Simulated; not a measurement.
# Pressure series of MgO (Fm-3m)

```
Mg O
1.0
     2.10217    2.10217    0.00000
    -2.10217    2.10217    0.00000
     0.00000    2.10217    2.10217
Mg O
1 1
Direct
  0.00000 0.00000 0.00000
  0.50000 0.50000 0.00000
```

This is the zero-pressure cell under r²SCAN. Cell and atoms are relaxed by PAW (default files of the program, cutoff 500 eV, stress met within about 0.05 GPa) at each pressure, in this structure whether or not another phase would take over; P is the pressure reached, less that of this cell. Levels come from r²SCAN, PAW on the program's default frozen-core files (fitted under PBE), scalar-relativistic; k mesh 10×10×10, fixed occupations, cutoff 500 eV. Conduction levels are in eV over the valence top (at Γ), at fixed fractional wave vectors. Zone-centre phonons come from finite displacements by PAW, without the LO-TO term.

```
P (GPa)    V/V₀      Γ      L       X  T1u TO (cm⁻¹)
  -1.99  1.0123  5.561  8.782  10.033          387.2
   0.00  1.0000  5.685  8.863  10.050          398.8
   2.01  0.9883  5.806  8.943  10.067          409.9
   4.00       ?      ?      ?       ?              ?
   7.00  0.9619  6.090  9.127  10.102          435.5
  10.00  0.9477  6.251  9.230  10.121          449.8
  14.99  0.9261  6.505  9.390  10.147          472.1
```

Question: Fit the third-order Birch-Murnaghan equation to the rows shown.

Answer: With f = [(V₀/V)^(2/3) − 1]/2, the normalised pressure F = P/[3f(1 + 2f)^(5/2)] is 166.7 GPa at f = -0.0041, 166.9 GPa at f = 0.0039, 167.0 GPa at f = 0.0131, 167.2 GPa at f = 0.0182, 167.3 GPa at f = 0.0263. The line F = B₀[1 + (3/2)(B′ − 4)f] gives B₀ = 166.8 GPa and B′ = 4.1.

Question: What are the volume deformation potentials and pressure coefficients of these levels at zero pressure?

Answer: 

| level | dE/dlnV (eV) | dE/dP = −(dE/dlnV)/B₀ (meV/GPa) | mean slope up to 2.0 GPa (meV/GPa) |
| --- | --- | --- | --- |
| Γ | -10.20 | 61.2 | 60.0 |
| L | -6.71 | 40.2 | 39.4 |
| X | -1.41 | 8.5 | 8.2 |

dE/dlnV is the slope of a cubic fit in ln V at V₀. The last column is read from two rows and shows how the slope bends with pressure.

Question: What mode Grüneisen parameters follow?

Answer: γ = −d ln ω/d ln V at V₀ from a quadratic fit in ln V: T1u 2.36.

Question: Fill the row at 4.00 GPa.

Answer: The fits give V/V₀ = 0.9774 and Γ = 5.921 eV. Computed: V/V₀ = 0.9774, Γ = 5.921, L = 9.018, X = 10.082, T1u TO (cm⁻¹) = 420.4.

Known limits: no other phase was computed; many crystals of this kind change structure within this range, and rows or crossings beyond such a change describe a metastable lattice; frozen-core PAW files fitted under PBE, their cores solved anew for the functional of the run; semilocal gaps are low, and the spacing of valleys can be off by tenths of an eV; levels are read at fixed fractional k, so an edge that moves off these points is missed.

Time and hardware: 21 timed runs behind this took 2.4 to 23 s of wall time each (median 7.5 s), on one thread of Arm Neoverse V2. Among them: r2SCAN relaxation (7 runs, 2 atoms), 5.7 to 12 s each; r2SCAN phonon run (7 runs), 21 to 23 s each. Launch command: `dft run input.yaml --threads 1 --pin off --max-ram 3072MiB --backend cpu --events-out ev --progress --plain --runs-dir out`. This isn't a like-for-like benchmark. The hosts were shared, and the program was a development build.
